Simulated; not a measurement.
Gradients around a point defect in CdS with Ag replacing Cd

Defect: Ag replacing Cd, cell charge -1, 54 atoms; a supercell of CdS (zinc blende type, F-43m) built from a COD entry, with the ions relaxed around the defect (PBE).

```cif
data_Cd26AgS27
_symmetry_space_group_name_H-M 'F-43m'
_symmetry_Int_Tables_number 216
_cell_length_a 17.4990
_cell_length_b 17.4990
_cell_length_c 17.4990
_cell_angle_alpha 90.000
_cell_angle_beta 90.000
_cell_angle_gamma 90.000
loop_
_atom_site_label
_atom_site_type_symbol
_atom_site_symmetry_multiplicity
_atom_site_Wyckoff_symbol
_atom_site_fract_x
_atom_site_fract_y
_atom_site_fract_z
Ag Ag 4 a 0.0000 0.0000 0.0000
Cd2 Cd 48 h 0.1653 0.9983 0.1653
Cd5 Cd 16 e 0.3329 0.8329 0.1671
Cd9 Cd 16 e 0.6664 0.6664 0.3336
Cd15 Cd 24 f 0.5000 0.6674 0.5000
S28 S 16 e 0.0829 0.9171 0.0829
S29 S 24 g 0.2500 0.9170 0.2500
S33 S 48 h 0.5835 0.7505 0.4165
S41 S 16 e 0.4166 0.5834 0.4166
S54 S 4 c 0.7500 0.2500 0.7500
```

One atom of each set is listed; the run and its k-mesh use a cell of 54 atoms with edges of 12.37, 12.37, 12.37 Å.

The numbers come from a DFT calculation (PBE, plane waves and PAW, scalar-relativistic, 420 eV cutoff, Γ-centred 2×2×2 k-points, Fermi–Dirac smearing 0.01 eV, cell charge -1).

C_Q = eQV_zz/h, which is 24.18 MHz for Q = 1 b and V_zz = 10²¹ V/m²; η = (V_xx − V_yy)/V_zz.

Moments used: Q(33S) = -69.40 mb. A dash for C_Q marks nuclei without such a moment.

**Question.** What gradients do the nuclei at and around the defect feel?

**Answer.** The run is not spin-polarised.

| site | atoms alike | distance (Å) | to the next image (Å) | V_zz (10²¹ V/m²) | η | C_Q (MHz) |
| --- | --- | --- | --- | --- | --- | --- |
| Ag | 1 | 0.00 | 12.37 | 0.00 | – | – |
| S28 | 4 | 2.51 | 10.42 | -3.28 | 0.00 | 5.50 |
| Cd2 | 12 | 4.09 | 8.28 | -3.06 | 0.25 | – |
| S33 | 12 | 4.83 | 8.63 | -0.38 | 0.82 | 0.631 |
| Cd15 | 6 | 5.82 | 9.23 | 0.57 | 0.96 | – |
| S29 | 6 | 6.36 | 6.36 | -0.47 | 0.92 | 0.786 |
| Cd9 | 4 | 7.14 | 7.14 | 0.48 | 0.00 | – |
| Cd5 | 4 | 7.14 | 7.14 | 0.71 | 0.00 | – |
| S41 | 4 | 7.58 | 7.58 | -0.12 | 0.00 | 0.201 |
| S54 | 1 | 7.58 | 7.58 | 0.00 | – | 0 |

In the pure host every site is cubic and has no gradient, so all of these come from the defect and its images.

The impurity has 4 S at 2.51 Å.

The defect repeats with the cell of 54 atoms, so it feels its images. S29, Cd9, Cd5, S41 and S54 lie about as near to a second image as to the first, so V_zz and η there (zeros too) aren't those beside a lone defect. The relaxation keeps the site symmetry -43m of the start, so the impurity can't leave its site; a start off the site could end lower. A uniform background compensates the cell's charge. Without spin–orbit coupling (the program notes it for Ag and Cd) the gradients can shift by some per cent, and by up to a factor of two as the program warns. With a gap of 0.8 eV on this mesh, small gradients can still move by 0.1 × 10²¹ V/m² or more as the k-mesh gets denser. Where η is near 1 the sign of V_zz means little.

Cost: a run of the calculation behind this (54 atoms in its input) took 96 s on 4 threads of Arm Neoverse V2, with a peak memory of 6.7 GiB. Launch command: `dft run input.yaml --threads 4 --pin off --max-ram 8192MiB --backend cpu --events-out ev --progress --plain --runs-dir out`. The machine was shared, so the time is rough. The program was a development build.
